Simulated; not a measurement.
**GdBi (Fm-3m): parallel moments**

All numbers below come from DFT, PBE, PAW with the program's default frozen-core files, scalar-relativistic.

Command: `dft run input.yaml --threads 2 --pin off --max-ram 6144MiB --backend cpu --events-out ev --progress --plain --runs-dir out`

```yaml
crystal:
  lattice:
    - [0.0, -3.1941487437, 3.1941487437]
    - [0.0, 3.1941487437, 3.1941487437]
    - [-6.3882974874, 0.0, 0.0]
  atoms:
    - { symbol: Gd, position: [0.0, 0.0, 0.0], spin: 7.0 }
    - { symbol: Gd, position: [0.5, 0.5, 0.5], spin: 7.0 }
    - { symbol: Bi, position: [0.0, 0.0, 0.5] }
    - { symbol: Bi, position: [0.5, 0.5, 0.0] }
magnetization:
  spin_polarized: true
kpoints:
  mp_grid: { grid: [7, 7, 5] }
scf:
  occupations: { method: fermi_dirac, width: 0.08 }
hamiltonian:
  xc: pbe
  pseudopotentials: { kind: paw }
output:
  forces: true
  stress: true
  eigenvalues: true
  populations: true
```

Log:

```
Gd: projections on atomic orbitals take those of the free atom [Kr 4d10] 4f7 5s2 5p6 5d1 6s2, of charge +0.00 (hamiltonian.pseudopotentials.projection_atoms); the dataset's partial waves leave at most 2.5e-4 of an orbital's norm unspanned inside its sphere
Engine: dft
Pseudopotentials: kind: paw
Pseudopotential: Gd, paw, valence charge 18, recommended cutoff 420 eV (normal), Gd.paw
Pseudopotential: Bi, paw, valence charge 15, recommended cutoff 420 eV (normal), Bi.paw
Functional definition: PBE
  parameter kappa = 0.804
  parameter beta = 0.06672455060314922
  exchange = pbe_x(kappa = kappa, mu = beta*pi^2/3)
  correlation = pbe_c(beta = beta)
Crystal: 4 atoms, lattice volume = 130.354 Å³
Basis set: ecut = 420 eV, 2509 PW (Γ), exchange–correlation on 64×64×90 points (8 copies of the dense FFT grid, shifted against one another)
Bands: 48, of which v1, the nominal top of the filled ones, is band 33 counted from 1 (32 counted from 0)
Symmetry: 32 space group operations
Space group: Fm-3m (ITA 225), of the structure as read, at distance tolerance 5.1e-5 Å
Magnetic group: BNS 225.116 (UNI 1618), of the structure as read, at distance tolerance 5.1e-5 Å
k-points: 30 of 245
Non-local potential: Gd, projectors of the file, l = 0: 3, l = 1: 2, l = 2: 2, l = 3: 3
Non-local potential: Bi, projectors of the file, l = 0: 2, l = 1: 2, l = 2: 2, l = 3: 2
PAW form: soft (Blöchl's): semilocal exchange-correlation on the pseudo side does not see the compensation charge
PAW one-centre angular grid: Gd, 590 points (default); XC on 64 Gauss nodes
PAW one-centre angular grid: Bi, 590 points (default); XC on 64 Gauss nodes
Initial density: superposition of atomic densities (chi_scale 0.1, normalization cell, long waves kept (reshape's long-wave potential 0.00 eV rms))
Starting moments: Σ|m| = 14 μB on 2 of 4 sites
Initial wavefunctions: pseudopotential atomic-orbital guess
Functional: x = pbe(κ = 0.804, μ = 0.2195149727645171), c = pbe(β = 0.06672455060314922)
SCF iter   1: F=—  HF=-43462.172915 eV  |F-HF|=—  |Δ(HF+E_count)|=         —  Δρ=2.71e-2 (↑2.71e-2 ↓1.81e-2)  dr2=3.98e0  dr2_m=1.12e-1  M=13.591 μB ∫|m|=13.789 μB  β_m=0.30  ethr=3.10e-3  ⟨swp⟩=6.1  Hψ=9886  notcnv=0
[...]
  E_smearing   = -0.029562  (= −TS)
  E_closure    = 0.000000  (closes the sum)
  Σ components = -43461.278724   (vs F -43461.278724, Δ=0.00e0)
--- Forces (eV/Å), atoms counted from 1 ---
  atom   1  Gd     0.00000000    -0.00000000    -0.00000000
  atom   2  Gd     0.00000000     0.00000000     0.00000000
  atom   3  Bi     0.00000000     0.00000000     0.00000000
  atom   4  Bi     0.00000000     0.00000000     0.00000000
  max |Σ_I F_I| component: 2.76e-29 eV/Å
--- Stress (GPa, compression-positive) ---
        0.427435      -0.000000       0.000000
       -0.000000       0.513582      -0.000000
        0.000000      -0.000000       0.513582
  P = ⅓ Tr σ = 0.4849 GPa (4.849 kbar)
--- Band table (eV; the first three rows and the last of 60) ---
  k-point 0 ↑: bands = ["-33.9376", "-33.9342", "-11.4131", "-11.3693", "-11.3693", "-11.3405", "-11.3395", "-11.3395", "-10.4999", "-10.4985", "-10.4964", "-10.4916", "-10.4511", "-10.4466", "-10.4466", "-10.4456", "-10.4309", "-10.4309", "0.4100", "1.1929", "6.6626", "6.6666", "6.6677", "6.6677", "6.6698", "6.6698", "6.6811", "6.6875", "6.7055", "6.7055", "6.7061", "6.7062", "6.7062", "6.7093",  …
  k-point 1 ↑: bands = ["-33.9372", "-33.9345", "-11.4359", "-11.3796", "-11.3676", "-11.3676", "-11.3436", "-11.3436", "-10.4979", "-10.4923", "-10.4647", "-10.4644", "-10.4505", "-10.4461", "-10.4437", "-10.4437", "-10.4310", "-10.4310", "0.5183", "1.1653", "6.6648", "6.6702", "6.6708", "6.6708", "6.6728", "6.6728", "6.6834", "6.6849", "6.7036", "6.7037", "6.7037", "6.7045", "6.7045", "6.7130",  …
  k-point 2 ↑: bands = ["-33.9363", "-33.9353", "-11.4636", "-11.4433", "-11.3620", "-11.3620", "-11.3529", "-11.3529", "-10.4962", "-10.4940", "-10.4492", "-10.4475", "-10.4374", "-10.4374", "-10.4326", "-10.4326", "-10.4150", "-10.4139", "0.7798", "1.0360", "6.6707", "6.6772", "6.6772", "6.6782", "6.6782", "6.6784", "6.6845", "6.6896", "6.6973", "6.7001", "6.7001", "6.7006", "6.7006", "6.7070",  …
  k-point 29 ↓: bands = ["-30.8772", "-30.8771", "-10.5646", "-10.5645", "-10.5139", "-10.5139", "-10.4598", "-10.4588", "-10.4535", "-10.4530", "-10.4429", "-10.4429", "-9.1823", "-9.1808", "-9.1659", "-9.1637", "-9.0763", "-9.0754", "1.3398", "1.3526", "8.8676", "9.0113", "9.2759", "9.6531", "9.7469", "9.9319", "11.7771", "11.7799", "11.8042", "11.8055", "11.8291", "11.8338", "11.8362", "11.8401 …
--- Löwdin populations: 4 sites ---
  site symbol       q [e]    m [muB]
     0     Gd     17.5380     7.0525
     1     Gd     17.5380     7.0525
     2     Bi     15.4211    -0.0933
     3     Bi     15.4211    -0.0933
  spilling = 0.001240 (of n_electrons = 66.000000)
```

populations.tsv:

```
# site	symbol	l	j	q_up	q_dn
# orbitals = lowdin
# n_electrons = 66.000000
# spilling = 0.001240
# projection_atom_Gd: [Kr 4d10] 4f7 5s2 5p6 5d1 6s2
0	Gd	0_5S	-	0.988448	0.990674
0	Gd	0_6S	-	0.232432	0.219119
0	Gd	1_5P	-	2.993480	2.989642
0	Gd	2_5D	-	1.084135	0.877410
0	Gd	3_4F	-	6.996781	0.165883
1	Gd	0_5S	-	0.988448	0.990674
1	Gd	0_6S	-	0.232432	0.219119
1	Gd	1_5P	-	2.993480	2.989642
1	Gd	2_5D	-	1.084135	0.877410
1	Gd	3_4F	-	6.996781	0.165883
2	Bi	0_6S	-	0.831021	0.834882
2	Bi	1_6P	-	1.838849	1.928961
2	Bi	2_5D	-	4.994013	4.993353
3	Bi	0_6S	-	0.831021	0.834882
3	Bi	1_6P	-	1.838849	1.928961
3	Bi	2_5D	-	4.994013	4.993353
```

Site moments (μB): Gd1 6.94, Gd2 6.94, Bi3 -0.05, Bi4 -0.05. Cell moment 13.92 μB.

The magnetic group in the log treats spin as a scalar label, without spin–orbit coupling.

Without U a semilocal functional puts the f levels too near the Fermi level, which can change moments and the order of magnetic states; site and cell moments are spin moments. Spin–orbit coupling is left out although heavy atoms are present. With open f shells a run can end in a state that isn't the lowest. These are results for the start and cell typed. The real compound can order otherwise, in a larger cell, or not at all, since semilocal functionals at zero temperature often overstate magnetism.

It took 19 s on 2 threads of Arm Neoverse V1, on a shared host, peak memory 0.59 GiB.
